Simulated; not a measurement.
Write the native input for the program that does the following.

```
Task                  : relaxation of cell and atoms
Functional            : PBEsol
Potentials or basis   : built-in PAW
Cutoff                : 420 eV (not typed: the program's choice for these potentials)
k mesh                : 9 × 9 × 9
Occupations           : fermi-dirac, width 0.05 eV
Spin                  : collinear spin, ferromagnetic start
Starting moments      : [7.0, 0.0, 0.0, 0.0, 1.0] μB
Target pressure       : 10 GPa
Target pressure (GPa) : 10
```

Crystal: EuNiGe3.

```
CELL_PARAMETERS angstrom
-2.16576 2.16576 4.90648
2.16576 -2.16576 4.90648
2.16576 2.16576 -4.90648
ATOMIC_POSITIONS crystal
Eu 0.00163 0.00163 0.00000
Ge 0.58318 0.58318 0.00000
Ge 0.74737 0.24737 0.50000
Ge 0.24737 0.74737 0.50000
Ni 0.34594 0.34594 0.00000
```

The cell is a database's computed one.

These files were run (other wordings do the same):

input.yaml

```yaml
crystal:
  lattice:
    - [-2.16576158, 2.16576158, 4.90647987]
    - [2.16576158, -2.16576158, 4.90647987]
    - [2.16576158, 2.16576158, -4.90647987]
  atoms:
    - { symbol: Eu, position: [0.00163299, 0.00163299, 0.0], spin: 7.0 }
    - { symbol: Ge, position: [0.58318451, 0.58318451, 0.0] }
    - { symbol: Ge, position: [0.74737291, 0.24737291, 0.5] }
    - { symbol: Ge, position: [0.24737291, 0.74737291, 0.5] }
    - { symbol: Ni, position: [0.34593768, 0.34593768, 0.0], spin: 1.0 }
hamiltonian:
  xc: pbesol
  pseudopotentials: { kind: paw }
magnetization:
  spin_polarized: true
kpoints:
  mp_grid: { grid: [9, 9, 9] }
scf:
  occupations: { method: fermi_dirac, width: 0.05 }
output:
  forces: true
  stress: true
  eigenvalues: true
  write_density: true
  write_potential: true
  elf: true
  volumetric_format: npy
relax:
  f_tol: 0.01
  max_steps: 40
  cell: { stress_tol: 0.05, p_target: 10.0 }
```

Potentials or basis: built-in PAW.

Command:

```sh
$ dft run input.yaml --threads 2 --pin off --max-ram 5632MiB --backend cpu --events-out ev --progress --plain --runs-dir out
```

It gave:

```json
{
  "Relaxed volume": "16.38 Å³/atom",
  "Relaxed cell": "a = 5.569 Å, b = 5.569 Å, c = 5.569 Å, α = 136.11°, β = 136.11°, γ = 63.81°",
  "Space group after relaxing (to 0.05 Å)": "I4mm (No. 107)",
  "Energy change on relaxing (the enthalpy is what falls)": "+37.8 meV/atom",
  "Ionic steps": "7",
  "Pressure after relaxing": "10.0 GPa",
  "Band gap on the k mesh": "none (metal or under the smearing width)",
  "Net moment": "6.70 μB per cell",
  "Absolute moment": "6.92 μB per cell",
  "Site moments": "Eu +6.61; Ge -0.01; Ni -0.02 μB"
}
```

Caveat: the plane-wave basis is chosen anew once the cell has moved, so the energies of steps on either side of that aren't comparable; spin-orbit coupling is left out, which moves the levels of the heavy elements; without U or exact exchange the f levels are misplaced, which can close gaps and shift moments and volumes; the PAW data sets come from PBE, with cores solved anew for the run's functional, which leaves a small shift of forces and pressure.

Run time: 3.6 min on 2 threads of Intel(R) Xeon(R) 6975P-C (Granite Rapids), on a shared host, peak memory 0.82 GiB.
